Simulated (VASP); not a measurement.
# SiO2 (Quartz) (P3_121) in VASP: a series of runs

The runs below take SiO2 (Quartz) through relaxation of cell and atoms, with LDA, PBEsol.

Everything below comes from runs of VASP 6.6.1. Logs are shortened: lines on timing, memory, paths and dates and some standing lists are left out, and cuts for length are marked.

**1. The structure**

It takes space group P3_121 (No. 152, trigonal). The conventional cell has a = 4.862 Å, b = 4.862 Å, c = 5.365 Å, α = 90.00°, β = 90.00°, γ = 120.00°. Si (site symmetry 2) is surrounded by 4 O at 1.61 Å. O (site symmetry 1) has 2 Si at 1.61 Å as nearest neighbours.

**2. Relaxation of cell and atoms, LDA**

Contents of INCAR:

```
  ALGO = Normal
  EDIFF = 1E-7
  EDIFFG = -0.005
  ENCUT = 600
  IBRION = 2
  ISIF = 3
  ISMEAR = 0
  KPAR = 4
  LASPH = T
  LCHARG = F
  LREAL = F
  LWAVE = F
  NELM = 80
  NSW = 90
  PREC = Accurate
  SIGMA = 0.03
```

Contents of KPOINTS:

```
k-points
0
Gamma
  6 6 5
```

Contents of POSCAR:

```
SiO2                                    
1.0
    4.8622748725      0.0000000000     -0.0000000000
   -2.4311374363      4.2108535598      0.0000000000
    0.0000000000     -0.0000000000      5.3648752052
  Si              O             
     3     6
Direct
     0.5360576871157080    0.0000000000000000    0.3333333332999970
     0.0000000000000000    0.5360576871157076    0.6666666667000030
     0.4639423128842922    0.4639423128842924    0.0000000000000000
     0.1337513987501140    0.4110359970443925    0.8885876887658400
     0.5889640029556077    0.7227154017057221    0.2219210220658369
     0.2772845982942782    0.8662486012498853    0.5552543554658430
     0.4110359970443927    0.1337513987501145    0.1114123112341601
     0.7227154017057217    0.5889640029556077    0.7780789779341629
     0.8662486012498857    0.2772845982942781    0.4447456445341573
```

Potentials or basis: VASP PAW LDA potentials, release 64 (Si, O).

The run is started by

```
$ cat potpaw_LDA.64/Si/POTCAR potpaw_LDA.64/O/POTCAR > POTCAR
$ mpirun -np 4 vasp_std > vasp.out
```

OUTCAR:

```text
EDIFF = 1E-7
   EDIFFG = -0.005
   ENCUT = 600
   IBRION = 2
   ISIF = 3
   ISMEAR = 0
   LASPH = T
   LREAL = F
   NELM = 80
   NSW = 90
   PREC = Accurate

 ion  position               nearest neighbor table
   1  0.536  0.000  0.333-   9 1.61   5 1.61   7 1.61   6 1.61   3 3.03   3 3.03   2 3.03   2 3.03

   2  0.000  0.536  0.667-   8 1.61   6 1.61   4 1.61   9 1.61   3 3.03   3 3.03   1 3.03   1 3.03

   3  0.464  0.464  0.000-   4 1.61   7 1.61   8 1.61   5 1.61   2 3.03   2 3.03   1 3.03   1 3.03

   4  0.134  0.411  0.889-   3 1.61   2 1.61
   5  0.589  0.723  0.222-   1 1.61   3 1.61
   6  0.277  0.866  0.555-   2 1.61   1 1.61
   7  0.411  0.134  0.111-   3 1.61   1 1.61
   8  0.723  0.589  0.778-   2 1.61   3 1.61
   9  0.866  0.277  0.445-   1 1.61   2 1.61

  LATTYP: Found a hexagonal cell.
 ALAT       =     4.8622748725
 C/A-ratio  =     1.1033673221

  Lattice vectors:

 A1 = (   4.8622748725,   0.0000000000,   0.0000000000)
 A2 = (  -2.4311374363,   4.2108535598,   0.0000000000)
 A3 = (   0.0000000000,   0.0000000000,   5.3648752052)

Analysis of symmetry for initial positions (statically):
=====================================================================
 Subroutine PRICEL returns:
 Original cell was already a primitive cell.

 Routine SETGRP: Setting up the symmetry group for a
 hexagonal supercell.

 Subroutine GETGRP returns: Found  6 space group operations
 (whereof  2 operations were pure point group operations)
 out of a pool of 24 trial point group operations.

The static configuration has the point symmetry C_2 .
 The point group associated with its full space group is D_3 .

Analysis of symmetry for dynamics (positions and initial velocities):
=====================================================================
 Subroutine PRICEL returns:
 Original cell was already a primitive cell.

 Routine SETGRP: Setting up the symmetry group for a
 hexagonal supercell.

 Subroutine GETGRP returns: Found  6 space group operations
 (whereof  2 operations were pure point group operations)
 out of a pool of 24 trial point group operations.

The dynamic configuration has the point symmetry C_2 .
 The point group associated with its full space group is D_3 .

 Subroutine INISYM returns: Found  6 space group operations
 (whereof  2 operations are pure point group operations),
 and found     1 'primitive' translations

----------------------------------------------------------------------------------------

                                     Primitive cell

  volume of cell :     109.8422

  direct lattice vectors                    reciprocal lattice vectors
     4.862274872  0.000000000  0.000000000     0.205665049  0.118740771  0.000000000
    -2.431137436  4.210853560  0.000000000     0.000000000  0.237481543  0.000000000
     0.000000000  0.000000000  5.364875205     0.000000000  0.000000000  0.186397626

  length of vectors
     4.862274872  4.862274873  5.364875205     0.237481543  0.237481543  0.186397626

  position of ions in fractional coordinates (direct lattice)
     0.536057687  0.000000000  0.333333333
     0.000000000  0.536057687  0.666666667
     0.463942313  0.463942313  0.000000000
     0.133751399  0.411035997  0.888587689
     0.588964003  0.722715402  0.221921022
     0.277284598  0.866248601  0.555254355
     0.411035997  0.133751399  0.111412311
     0.722715402  0.588964003  0.778078978
     0.866248601  0.277284598  0.444745645

  ion indices of the primitive-cell ions
   primitive index   ion index
                 1           1
                 2           2
                 3           3
                 4           4
                 5           5
                 6           6
                 7           7
                 8           8
                 9           9

----------------------------------------------------------------------------------------

 KPOINTS: k-points

Automatic generation of k-mesh.
 Grid dimensions read from file:
 generate k-points for:    6    6    5

 Generating k-lattice:

  Cartesian coordinates                     Fractional coordinates (reciprocal lattice)
     0.034277508  0.019790129  0.000000000     0.166666667  0.000000000  0.000000000
     0.000000000  0.039580257  0.000000000     0.000000000  0.166666667  0.000000000
     0.000000000  0.000000000  0.037279525     0.000000000  0.000000000  0.200000000

  Length of vectors
     0.039580257  0.039580257  0.037279525

  Shift w.r.t. Gamma in fractional coordinates (k-lattice)
     0.000000000  0.000000000  0.000000000

 Subroutine IBZKPT returns following result:
 ===========================================

 Found     27 irreducible k-points:

 Following reciprocal coordinates:
            Coordinates               Weight
  0.000000  0.000000  0.000000      1.000000
  0.166667  0.000000  0.000000      6.000000
  0.333333  0.000000  0.000000      6.000000
  0.500000  0.000000  0.000000      3.000000
  0.166667  0.166667  0.000000      6.000000
  0.333333  0.166667  0.000000     12.000000
[... 16 lines left out ...]
  0.500000  0.000000  0.400000      6.000000
  0.166667  0.166667  0.400000     12.000000
 [... further k-points ...]
   k-points           NKPTS =     27   k-points in BZ     NKDIM =     27   number of bands    NBANDS=     29
   number of dos      NEDOS =    301   number of ions     NIONS =      9
   total plane-waves  NPLWV =  76800
   dimension x,y,z NGX =    40 NGY =   40 NGZ =   48
   dimension x,y,z NGXF=    80 NGYF=   80 NGZF=   96
   ions per type =               3   6
   NGX,Y,Z   is equivalent  to a cutoff of  13.68, 13.68, 14.87 a.u.
   NGXF,Y,Z  is equivalent  to a cutoff of  27.35, 27.35, 29.75 a.u.
 SYSTEM =  unknown system
   PREC   = accura    normal or accurate (medium, high low for compatibility)
   ISTART =      0    job   : 0-new  1-cont  2-samecut
   ICHARG =      2    charge: 1-file 2-atom 10-const
   ISPIN  =      1    spin polarized calculation?
   LNONCOLLINEAR =      F non collinear calculations
   LSORBIT =      F    spin-orbit coupling
   LASPH  =      T    aspherical Exc in radial PAW
   ENCUT  =  600.0 eV  44.10 Ry    6.64 a.u.   9.71  9.71 10.71*2*pi/ulx,y,z
   NELM   =     80;   NELMIN=  2; NELMDL= -5     # of ELM steps
   EDIFF  = 0.1E-06   stopping-criterion for ELM
   LREAL  =      F    real-space projection
   EDIFFG = -.5E-02   stopping-criterion for IOM
   NSW    =     90    number of steps for IOM
   IBRION =      2    ionic relax: 0-MD 1-quasi-New 2-CG
   NFREE  =      1    steps in history (QN), initial steepest desc. (CG)
   ISIF   =      3    stress and relaxation
   ISYM   =      2    0-nonsym 1-usesym 2-fastsym
   POTIM  = 0.5000    time-step for ionic-motion
   TEBEG  =    0.0;   TEEND  =   0.0 temperature during run
   PSTRESS=    0.0 pullay stress
   NELECT =      48.0000    total number of electrons
   NUPDOWN=      -1.0000    fix difference up-down
   EMIN   =  10.00;   EMAX   =-10.00  energy-range for DOS
   EFERMI =   0.00;   METHOD = LEGACY
   ISMEAR =     0;   SIGMA  =   0.03  broadening in eV -4-tet -1-fermi 0-gaus
   EFERMI_NEDOS =   21; number of points for ismear=-14 and -15
   IALGO  =     38    algorithm
   IMIX   =      4    mixing-type and parameters
     AMIX     =   0.40;   BMIX     =  1.00
     AMIX_MAG =   1.60;   BMIX_MAG =  1.00
  volume/ion in A,a.u.               =      12.20        82.36
  Fermi-wavevector in a.u.,A,eV,Ry     =   1.242316  2.347637 20.998546  1.543350
  Thomas-Fermi vector in A             =   2.376676
   LORBIT       =      0    0 simple, 1 ext, 2 COOP (PROOUT), +10 PAW based schemes
   GGA     = CA    functional components
   LHFCALC =     F    Hartree Fock is set to
   AEXX    =    0.0000 exact exchange contribution
   IVDW    =     0    specifies the selected vdW correction
   LEPSILON=     F    determine dielectric tensor
   LRPA    =     F    only Hartree local field effects (RPA)
 conjugate gradient relaxation of ions
 non-spin polarized calculation
 Gauss-broadening in eV      SIGMA  =   0.03
  energy-cutoff  :      600.00
  volume of cell :      109.84
 maximum number of plane-waves:      3684
 NGX is ok and might be reduce to    40
   NGX = 19   NGY = 19   NGZ = 21

--------------------------------------- Ionic step        1  -------------------------------------------

 number of electron      47.9999998 magnetization

 Free energy of the ion-electron system (eV)
  ---------------------------------------------------
  ext. energy  EPLUGINS =         0.00000000
  ---------------------------------------------------
  free energy    TOTEN  =       -77.93309411 eV

  energy without entropy =      -77.93309411  energy(sigma->0) =      -77.93309411

------------------------ aborting loop because EDIFF is reached ----------------------------------------

  FORCE on cell =-STRESS in cart. coord.  units (eV):
  Direction    XX          YY          ZZ          XY          YZ          ZX
  --------------------------------------------------------------------------------------
  -------------------------------------------------------------------------------------
  Total        0.0788592      0.0788592      0.0679358     -0.0000000      0.0000000     -0.0000000
  in kB        1.1502534      1.1502534      0.9909229     -0.0000000      0.0000000     -0.0000000
  external PRESSURE =       1.0971432 kB  Pullay stress =       0.0000000 kB
[... 243 lines left out ...]
  energy  without entropy=      -77.9331198711  energy(sigma->0) =      -77.93311987

--------------------------------------- Ionic step        7  -------------------------------------------

 number of electron      47.9999999 magnetization

 Free energy of the ion-electron system (eV)
  ---------------------------------------------------
  ext. energy  EPLUGINS =         0.00000000
  ---------------------------------------------------
  free energy    TOTEN  =       -77.93312150 eV

  energy without entropy =      -77.93312150  energy(sigma->0) =      -77.93312150

 E-fermi :   1.2682     XC(G=0):  -9.9749

 val. band max:        1.0855188839   @ k =   0.3333   0.3333   0.0000
 cond. band min:       6.9115793392   @ k =   0.0000   0.0000   0.0000
 fundamental gap:      5.8260604553
 Fermi energy:         1.2681919724

 k-point     1 :       0.0000    0.0000    0.0000
  band No.  band energies     occupation
      1     -18.1414      2.00000
      2     -16.5281      2.00000
      3     -16.5281      2.00000
      4     -15.8237      2.00000
      5     -15.8186      2.00000
      6     -15.8186      2.00000
[... 757 lines left out ...]
     28      10.6767      0.00000
     29      11.0260      0.00000

 [... further k-points ...]
[... 5 lines left out ...]
  --------------------------------------------------------------------------------------
  -------------------------------------------------------------------------------------
  Total       -0.0026622     -0.0026622     -0.0150066      0.0000000     -0.0000000     -0.0000000
  in kB       -0.0388131     -0.0388131     -0.2187861      0.0000000     -0.0000000     -0.0000000
  external PRESSURE =      -0.0988041 kB  Pullay stress =       0.0000000 kB
[... 24 lines left out ...]
  FREE ENERGIE OF THE ION-ELECTRON SYSTEM (eV)
  ---------------------------------------------------
  free  energy   TOTEN  =       -77.9331214951 eV

  energy  without entropy=      -77.9331214951  energy(sigma->0) =      -77.93312150

 reached required accuracy - stopping structural energy minimisation
```

Wall time 2 min (4 MPI ranks of Intel Xeon Platinum 8259CL at 2.50GHz (Skylake/Cascade Lake), shared host); peak memory 0.25 GiB.

What came out:

```
Free energy                            : -77.9331 eV
Relaxed volume                         : 12.21 Å³/atom
Relaxed cell                           : a = 4.863 Å, b = 4.863 Å, c = 5.366 Å, α = 90.00°, β = 90.00°, γ = 120.00°
Space group after relaxing (to 0.05 Å) : P3_121 (No. 152)
Energy gained by relaxing              : 0.0 meV/atom
Ionic steps                            : 7
Pressure after relaxing                : 0.0 GPa
Largest force after relaxing           : 0.005 eV/Å
Band gap on the k mesh                 : 5.83 eV, indirect (least direct gap 6.12 eV)
```

Forces in eV/Å, atoms in the order of the input:
```
Si  -0.002  0.000  0.000
Si   0.001 -0.001  0.000
Si   0.001  0.001  0.000
O   -0.004  0.001 -0.002
O    0.002 -0.004 -0.002
O    0.003  0.003 -0.002
O    0.003 -0.003  0.002
O   -0.004 -0.001  0.002
O    0.002  0.004  0.002
```

Final structure:
```yaml
crystal:
  lattice:
    - [4.86307, 0.00000, 0.00000]
    - [-2.43154, 4.21154, 0.00000]
    - [0.00000, 0.00000, 5.36563]
  atoms:
    - { symbol: Si, position: [0.53614, 0.00000, 0.33333] }
    - { symbol: Si, position: [0.00000, 0.53614, 0.66667] }
    - { symbol: Si, position: [0.46386, 0.46386, 0.00000] }
    - { symbol: O, position: [0.13369, 0.41103, 0.88860] }
    - { symbol: O, position: [0.58897, 0.72266, 0.22193] }
    - { symbol: O, position: [0.27734, 0.86631, 0.55527] }
    - { symbol: O, position: [0.41103, 0.13369, 0.11140] }
    - { symbol: O, position: [0.72266, 0.58897, 0.77807] }
    - { symbol: O, position: [0.86631, 0.27734, 0.44473] }
```

Caveat: an odd mesh through Γ misses points on the zone boundary, where band edges often lie.

(Part 1 of 2 ends here.)
